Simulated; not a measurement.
# Ir (Fm-3m): SCF with some post-processing, by script

Wanted for Ir (Fm-3m): an SCF with some post-processing.

The COD entry's cell or inner coordinates are ideal or old and differ from later refinements, so a difference from it is no clean test against experiment.

Computed with an electronic-structure code through its Python package. Level of theory: DFT PBE, plane waves, PAW.

## (1) The structure

Symmetry: Fm-3m, No. 225, cubic system. The conventional cell has a = 3.831 Å, b = 3.831 Å, c = 3.831 Å, α = 90.00°, β = 90.00°, γ = 90.00°. Ir (site symmetry m-3m) is surrounded by 12 Ir at 2.71 Å.

No structure file is read: the coordinates are typed or built in the script.

## (2) The script

File survey.py:

```python
'''One SCF of Ir and its post-processing.'''

import itertools

import dft as az
import matplotlib.pyplot as plt
import numpy as np
from pymatgen.analysis.ewald import EwaldSummation
from pymatgen.core import Structure

system = (
    az.Lattice.of((0.0, 1.9156, 1.9156), (1.9156, 0.0, 1.9156), (1.9156, 1.9156, 0.0))
    .atom('Ir', (0.0, 0.0, 0.0))
)

calc = (
    system.calculation()
    .basis(31 * az.Ry)
    .kpoints(mesh=(14, 14, 14), center='gamma')
    .occupations(az.OccupationsMethod.FERMI_DIRAC)
    .scf(tolerance=1e-09)
    .compute(density_of_states={'energy_step': 0.1, 'method': 'smearing', 'broadening_width': 0.15, 'projected': True}, stress=True, density=True)
    .cutoff_correction(756)
)
outcome = calc.run(threads=1, pin='off')
summary = outcome.report

print('%-22s %14.5f eV' % ('F = E - TS', summary['free_energy_ev']))
print('%-22s %14.5f eV' % ('E', summary['internal_energy_ev']))
print('%-22s %14.5f eV' % ('Harris-Foulkes', summary['harris_foulkes_ev']))
print('%-22s %14.5f eV' % ('Fermi level', summary['fermi_energy_ev']))

final = Structure(outcome.lattice.cell_ang, [s.symbol for s in outcome.lattice.sites], [s.position_frac for s in outcome.lattice.sites])
# check the ion-ion term with an independent Ewald sum
ions = final.copy()
ions.add_oxidation_state_by_site([summary['n_electrons'] / len(ions)] * len(ions))
print(f'Ewald sum by pymatgen {EwaldSummation(ions).total_energy:.4f} eV, by the run {summary["components"]["e_ewald"]:.4f} eV')

dos = outcome.density_of_states()
energy = np.asarray(dos.energies_ev) - dos.fermi_ev
projected = outcome.projected_density_of_states()
# electrons in each projected shell, from the curves below the Fermi level
step = energy[1] - energy[0]
for index, site in enumerate(projected.sites):
    for shell in site.shells:
        curve = sum(np.sum(part.g_bin_mean_per_ev, axis=0) for part in shell.curves)
        print(f'site {index} {site.species:2s} {shell.label:3s} filled {curve[energy <= 0].sum() * step:7.3f}  at E_F {np.interp(0, energy, curve):7.3f} /eV')

# principal values and the von Mises stress of the deviator
principal = np.linalg.eigvalsh(np.array(summary['stress_gpa']))
mises = np.sqrt(0.5 * sum((principal[i] - principal[i - 1]) ** 2 for i in range(3)))
print('principal stresses (GPa, compression positive):', np.round(principal, 3))
print(f'mean {principal.mean():.3f} GPa, von Mises {mises:.3f} GPa, PV = {principal.mean() * summary["setup"]["cell_volume_ang3"] / 160.21766:.4f} eV')

# estimate of what a larger basis would gain, without a second SCF
estimate = summary.get('cutoff_correction')
if estimate:
    print('towards {} eV the energy would change by {:.2f} meV/atom'.format(estimate['reference_ecutwfc_ev'], 1000 * estimate['energy_ev'] / len(outcome.lattice.sites)))

field = sum(channel.density_e_per_ang3 for channel in outcome.density().channels[:2])
fig, ax = plt.subplots(figsize=(4, 3.4))
shown = ax.imshow(np.log10(np.clip(field[:, :, 0].T, 1e-3, None)), origin='lower', extent=(0, 1, 0, 1))
fig.colorbar(shown, label='log10 density (e/A^3)')
ax.set(xlabel='fraction of grid vector 1', ylabel='fraction of grid vector 2')
fig.savefig('density_plane.png', dpi=100)
print(f'plane through the origin: {field[:, :, 0].min():.4f} to {field[:, :, 0].max():.4f} e/A^3')

# valence electrons inside a sphere about each atom
rho = outcome.density()
total = sum(channel.density_e_per_ang3 for channel in rho.channels[:2])
grid_cell = np.asarray(rho.fft_grid_basis) @ outcome.lattice.cell_ang
mesh = np.stack(np.meshgrid(*[np.arange(n) / n for n in rho.dims], indexing='ij'), axis=-1)
for site in outcome.lattice.sites:
    offset = mesh - site.position_ang @ np.linalg.inv(grid_cell)
    offset -= offset.round()
    distance = np.min([np.linalg.norm((offset + shift) @ grid_cell, axis=-1) for shift in itertools.product((-1, 0, 1), repeat=3)], axis=0)
    inside = [total[distance < radius].sum() * rho.cell_volume_ang3 / total.size for radius in (0.8, 1.0, 1.2)]
    print(site.symbol, 'electrons within 0.8, 1.0, 1.2 A:', np.round(inside, 2))
```

## (3) The calls as engine input

The engine receives this input:

```yaml
crystal:
  lattice:
    - [0.0, 1.9156, 1.9156]
    - [1.9156, 0.0, 1.9156]
    - [1.9156, 1.9156, 0.0]
  atoms:
    - { symbol: Ir, position: [0.0, 0.0, 0.0] }
basis:
  ecutwfc: 421.77648681281397
kpoints:
  mp_grid:
    grid: [14, 14, 14]
    shift: [0.0, 0.0, 0.0]
scf:
  convergence:
    dr2_threshold: 1.0e-09
  occupations:
    method: fermi_dirac
output:
  write_density: true
  dos:
    de: 0.1
    method:
      smearing:
        sigma: 0.15
    projected: true
  stress: true
  cutoff_correction: 756.0
```

## (4) The run

Command:

```console
$ python survey.py
```

**Question.** What results will this script give? Wanted: free energy; gap on the mesh; pressure.

The runs gave:

| quantity | value |
| --- | --- |
| free energy | -11935.3035 eV |
| gap on the mesh | none |
| pressure | 11.97 GPa |

**Reading.** The mesh shows no gap. The pressure of 12.0 GPa means that the cell would grow if relaxed at this level. Spin is left out of this run. For a metal this k-point mesh is coarse: on a finer one energies can move by several to tens of meV an atom and pressures by half a GPa or more, differences at one mesh by less. An absolute Fermi energy rests on an arbitrary zero of the periodic potential and has no direct meaning. Projections exist only for the shells that the potentials hold, and samples at single energies can miss narrow peaks. Of the deposited cell: the entry's cell lengths or inner coordinates differ somewhat from later room-temperature determinations. Spin-orbit coupling, which matters for elements this heavy, is left out. No functional is typed, so the default, PBE, holds. Densities and potentials on the grid are those of the valence electrons, and inside the cores they hang on the potentials used. At these settings the cell as given stands under about 12 GPa, so it isn't at this functional's equilibrium volume. The density of states is complete only as far up as bands were computed.

**Sources of the measured values.**

Iridium (fcc metal, Fm-3m): electronic spectra and dielectric response

Iridium is a face-centred cubic metal held together largely by a broad, partly filled 5d band that crosses the Fermi level, so its low-energy optical response joins free-carrier and interband parts. Reflectivity of a sputtered polycrystalline film on oxidised silicon at room temperature, analysed by Kramers–Kronig transformation and Drude–Lorentz fitting, gives a bound-charge dielectric constant at zero frequency of 48 ± 10 [3]. This excludes the Drude term and corresponds to the interband part of a calculated response. Because the crystal is cubic, the film gives the same optical information as a single crystal [3]. The interband absorption peaks include those at 1.0, 1.9, 3.1 and 4.2 eV; they are assigned to transitions from occupied to empty 5d bands with the help of a calculated density of states [3].

Valence-band photoemission on iridium powder places the d-band centre at −3.99 eV relative to the Fermi level [4]. The spectrum samples occupied states only, so a centre taken over the whole d band would lie higher.

The empty 5d states appear at the L₃ edge. The fitted white-line maximum of a powder at room temperature is at 11218.1 ± 0.1 eV [1], while the first derivative for a metal foil gives a threshold of 11215.8 eV [2]. The two mark different points of the edge and need not coincide.

For the metallic component of the 4f₇/₂ and 4f₅/₂ core levels, photoemission gives about 61.0 and 64.0 eV in an anodised Ir(Ni) film on glassy carbon [5], and 60.8 and 63.8 eV in a partly oxidised film grown by atomic layer deposition on NiO/Ni/ZrO₂/n-Si [6]. The spin-orbit splitting is 3.0 eV in both.

Sources

[1] "Spin-Orbit Coupling in Iridium-Based 5d Compounds Probed by X-ray Absorption Spectroscopy" (2012, arXiv:1205.6540)
[2] "Iridium Single Atoms to Nanoparticles: Nurturing the Local Synergy with Cobalt‐Oxide Supported Palladium Nanoparticles for Oxygen Reduction Reaction" (2024, doi:10.1002/advs.202404076)
[3] "Dielectric constants of Ir, Ru, Pt, and IrO2: Contributions from bound charges" (2006, arXiv:cond-mat/0607027)
[4] "Sub-10-nm-sized Au@AuxIr1−x metal-core/alloy-shell nanoparticles as highly durable catalysts for acidic water splitting" (2024, doi:10.1093/nsr/nwae056)
[5] "Oxygen Evolution Reaction at IrO2/Ir(Ni) Film Electrodes Prepared by Galvanic Replacement and Anodization: Effect of Precursor Ni Film Thickness" (2019, doi:10.3390/molecules24112095)
[6] "Atomically dispersed iridium catalysts on silicon photoanode for efficient photoelectrochemical water splitting" (2023, doi:10.1038/s41467-023-36335-0)

Of two timed runs behind this, the shorter took 1.8 s of wall time and the longer 3.6 s, on one thread of Intel Xeon Platinum 8175M (Skylake/Cascade Lake). The hosts were shared, so the times are rough. The program was a development build.
